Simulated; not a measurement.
Structure relaxation of Zr₃N₄

Level of theory: DFT PBE, scalar-relativistic, plane waves, PAW. Cutoff 420 eV, Γ-centred k mesh, Gaussian smearing, no spin polarisation in the final step.

This is the end of a relaxation of cell and atoms.

```yaml
crystal:
  lattice:
    - [0.00000, 4.58048, 4.58048]
    - [4.58048, 0.00000, 4.58048]
    - [4.58048, 4.58048, 0.00000]
  atoms:
    - { symbol: Zr, position: [0.12500, 0.12500, 0.62500] }
    - { symbol: Zr, position: [0.12500, 0.12500, 0.12500] }
    - { symbol: Zr, position: [0.75000, 0.75000, 0.75000] }
    - { symbol: Zr, position: [0.12500, 0.62500, 0.12500] }
    - { symbol: Zr, position: [0.50000, 0.50000, 0.50000] }
    - { symbol: Zr, position: [0.62500, 0.12500, 0.12500] }
    - { symbol: N, position: [0.36716, 0.36716, 0.89853] }
    - { symbol: N, position: [0.36716, 0.89853, 0.36716] }
    - { symbol: N, position: [0.36716, 0.36716, 0.36716] }
    - { symbol: N, position: [0.89853, 0.36716, 0.36716] }
    - { symbol: N, position: [0.88284, 0.88284, 0.88284] }
    - { symbol: N, position: [0.35147, 0.88284, 0.88284] }
    - { symbol: N, position: [0.88284, 0.88284, 0.35147] }
    - { symbol: N, position: [0.88284, 0.35147, 0.88284] }
```

Formation energies are uncorrected and refer to the elements' standard structures at the same level (N₂ as a molecule).

Q: What space group does it have?

A: Fd-3m (No. 227). Conventional cell: a = 9.161 Å. Zr on Wyckoff site d (4 atoms of the primitive cell) is coordinated by 6 N at 2.22 Å; around Zr on Wyckoff site a (2 atoms of the primitive cell) lie 4 N at 2.11 Å; N is coordinated by 4 Zr at 2.11–2.22 Å.

Q: What is its formation energy per atom?

A: -1.498 eV/atom.

Q: Is it a metal?

A: No, the gap on the 6×6×6 mesh is 0.61 eV.

The final run used a 6×6×6 mesh on its 14-atom cell and 0.02 eV smearing.

Cost: 2 runs of about 0.85 core-minutes in all, on Arm Neoverse V2 (shared hosts).